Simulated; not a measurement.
RbFeF3:

```
Rb Fe F
1.0
     4.22070    0.00000    0.00000
     0.00000    4.22070    0.00000
     0.00000    0.00000    4.22070
Rb Fe F
1 1 3
Cartesian
  0.0000 0.0000 0.0000
  2.1103 2.1103 2.1103
  2.1103 2.1103 0.0000
  2.1103 0.0000 2.1103
  0.0000 2.1103 2.1103
```

The cell comes from a database or a generator and needn't be the stable form of this composition.

```yaml
Program: an electronic-structure code
Task: relaxation of cell and atoms
Functional: LDA
Potentials_or_basis: built-in PAW
Cutoff: "420 eV (not typed: the program's choice for these potentials)"
k_mesh: 5 × 5 × 5
Occupations: fermi-dirac, width 0.05 eV
Spin: collinear spin, ferromagnetic start
Starting_moments: "[0.0, 3.0, 0.0, 0.0, 0.0] μB"
```

At the start: volume 15.04 Å³/atom.

Problem. How do energy, volume and symmetry change on relaxing?

Solution. It ends after 7 steps and the volume is 13.31 Å³/atom (-11.5 %); space group Pm-3m (No. 221, to 0.05 Å); moment 4.00 μB per cell.

Step by step:
```tsv
step	energy change (eV)	largest force (eV/Å)	volume (Å³)
1	0.0000	0.0000	75.19
2	-0.2481	0.0000	69.09
3	-0.2774	0.0000	66.59
4	-0.2761	0.0000	67.00
5	-0.2563	0.0000	67.00
6	-0.2592	0.0000	66.56
7	-0.2581	0.0000	66.56
```

Final structure:
```xyz
5
Lattice="4.0527 0.0000 0.0000 0.0000 4.0527 0.0000 0.0000 0.0000 4.0527" Properties=species:S:1:pos:R:3 pbc="T T T"
Rb    0.0000    0.0000    0.0000
Fe    2.0264    2.0264    2.0264
F     2.0264    2.0264    0.0000
F     2.0264    0.0000    2.0264
F     0.0000    2.0264    2.0264
```

Caveat: the plane-wave basis is chosen anew once the cell has moved, so the energies of steps on either side of that aren't comparable; the pressure holds a Pulay correction of +0.7 GPa for the finite cutoff; a cell with one magnetic atom can't hold antiferromagnetic order, which such compounds often take; the PAW data sets come from PBE, with cores solved anew for the run's functional, which leaves a small shift of forces and pressure.

The LDA cell relaxation behind this (5 atoms in its input) took 11 s of wall time on 2 threads of Arm Neoverse V2, with a peak memory of 0.35 GiB. Command: `dft run input.yaml --threads 2 --pin off --max-ram 5632MiB --backend cpu --events-out ev --progress --plain --runs-dir out`. The host was shared with other jobs. The program was a development build.
